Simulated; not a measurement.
HfPbO3:

```xyz
5
Lattice="4.1555 0.0000 0.0000 0.0000 4.1555 0.0000 0.0000 0.0000 4.1555" Properties=species:S:1:pos:R:3 pbc="T T T"
Pb    0.0000    0.0000    0.0000
Hf    2.0777    2.0777    2.0777
O     2.0777    2.0777    0.0000
O     2.0777    0.0000    2.0777
O     0.0000    2.0777    2.0777
```

The cell comes from a database or a generator and needn't be the stable form of this composition.

* Program: an electronic-structure code
* Task: relaxation of cell and atoms
* Functional: r2SCAN
* Potentials or basis: built-in PAW
* Cutoff: 500 eV (not typed: the program's choice for these potentials)
* k mesh: 7 × 7 × 7
* Occupations: fermi-dirac, width 0.05 eV
* Spin: no spin polarisation

At the start: volume 14.35 Å³/atom.

**Question.** How do energy, volume and symmetry change on relaxing?

**Answer.** It ends after 4 steps and the volume is 14.11 Å³/atom (-1.7 %); space group Pm-3m (No. 221, to 0.05 Å).

The path:
```csv
step,energy change (eV),largest force (eV/Å),volume (Å³)
1,0.0000,0.0000,71.76
2,-0.0090,0.0000,69.96
3,-0.0116,0.0000,70.56
4,-0.0112,0.0000,70.56
```

Final structure:
```
Pb Hf O
1.0
     4.13232    0.00000    0.00000
     0.00000    4.13232    0.00000
     0.00000    0.00000    4.13232
Pb Hf O
1 1 3
Direct
  0.00000 0.00000 0.00000
  0.50000 0.50000 0.50000
  0.50000 0.50000 0.00000
  0.50000 0.00000 0.50000
  0.00000 0.50000 0.50000
```

Caveat: the plane-wave basis is chosen anew once the cell has moved, so the energies of steps on either side of that aren't comparable; the PAW data sets come from PBE, with cores solved anew for the run's functional, which leaves a small shift of forces and pressure.

A run of the r2SCAN cell relaxation behind this (5 atoms in its input) took 25 s (wall time) on one thread of Intel Xeon at 2.3 GHz, with a peak memory of 0.6 GiB. Command: `dft run input.yaml --threads 1 --pin off --max-ram 3584MiB --backend cpu --events-out ev --progress --plain --runs-dir out`. The host was shared with other jobs. The program was a development build.
